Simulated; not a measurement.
SbPt (P6_3/mmc): electronic heat capacity and spin susceptibility from the density of states

Theory: DFT PBE, scalar-relativistic, plane waves, PAW.

Plane waves to 420 eV, a k mesh through Γ of 12×12×8 on the computed 4-atom cell and Gaussian smearing (0.10 eV); no spin polarisation.

Relaxed cell: P6_3/mmc, a = 4.227 Å, b = 4.227 Å, c = 5.547 Å, α = 90.00°, β = 90.00°, γ = 120.00°, 4 atoms in the primitive cell. Whether it is the stable form of this composition wasn't checked.

The density of states at the Fermi level is 1.965 states/eV in the cell of 4 atoms (2 formula units; both spins, tetrahedra on a 18×18×12 mesh).

**Question.** What Sommerfeld coefficient and Pauli susceptibility does this give?

**Answer.** Per formula unit N(E_F) = 0.983 states/eV. γ = (π²/3) k_B² N(E_F) N_A = 2.357 mJ/(mol K²) per state/eV, so γ = 2.3 mJ/(mol K²), a mole of formula units. χ_P = μ_B² N(E_F) N_A = 3.23×10⁻⁵ emu/mol per state/eV gives 3.2×10⁻⁵ emu/mol. This is the bare band result: a measured γ of the same phase is as a rule larger by a factor 1 + λ from phonons and spin fluctuations, the spin part of χ is larger by the Stoner factor, and a measured χ also holds orbital and core terms. N(E_F) at one energy is sensitive to the mesh where the density of states has sharp peaks.

Spin-orbit coupling is left out, which matters for the bands of heavy elements.

Cost: 1 run of about 1.1 core-minutes, on Intel Xeon Platinum 8488C (Sapphire Rapids) (shared hosts).